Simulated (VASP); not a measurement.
Wanted: the native input for a VASP 6.6.1 run.

- Task: single point
- Functional: PBE
- Potentials or basis: VASP PAW PBE potentials, release 64 (Ni, H)
- Cutoff: 520 eV
- k mesh: 12 × 12 × 12
- Occupations: fermi-dirac, width 0.05 eV
- Spin: collinear spin, typed start
- Starting moments: [1.0, 0.0] μB
- Dipole correction: no
- Further INCAR settings: ALGO = Normal; EDIFF = 1e-06; NBANDS = 16

The structure of NiH lies in POSCAR:

```
NiH
1.0
    0.0000000000      1.8386712457      1.8386712457
    1.8386712457      0.0000000000      1.8386712457
    1.8386712457      1.8386712457      0.0000000000
Ni H
1 1
Direct
    0.0000000000      0.0000000000      0.0000000000
    0.5000000000      0.5000000000      0.5000000000
```

The cell comes from a database or a generator and needn't be the stable form of this composition.

These files were run (other wordings do the same):

INCAR

```
PREC = Accurate ; ENCUT = 520
EDIFF = 1E-6 ; ISMEAR = -1
SIGMA = 0.05 ; LREAL = False
LASPH = True ; NELM = 150
ALGO = Normal ; ISIF = 2
LWAVE = False ; LCHARG = False
ISPIN = 2 ; MAGMOM = 1 0
LORBIT = 11 ; LMAXMIX = 4
GGA = PE ; NBANDS = 16
```

KPOINTS

```
Automatic mesh
0
Gamma
  12 12 12
```

Potentials or basis: VASP PAW PBE potentials, release 64 (Ni, H).

Command:

```console
$ cat potpaw_PBE.64/Ni/POTCAR potpaw_PBE.64/H/POTCAR > POTCAR
$ mpirun -np 1 vasp_std > vasp.out
```

It gave:

The pressure is 7.9 GPa. The band gap on the k mesh is none (metal or under the smearing width) and the net moment is 0.00 μB per cell. The valence electrons inside the program's atomic spheres are Ni 9.46; H 0.54.

Wall time 19 s on 1 thread of Intel(R) Xeon(R) Platinum 8488C (Sapphire Rapids) (shared host), peak memory 0.14 GiB.
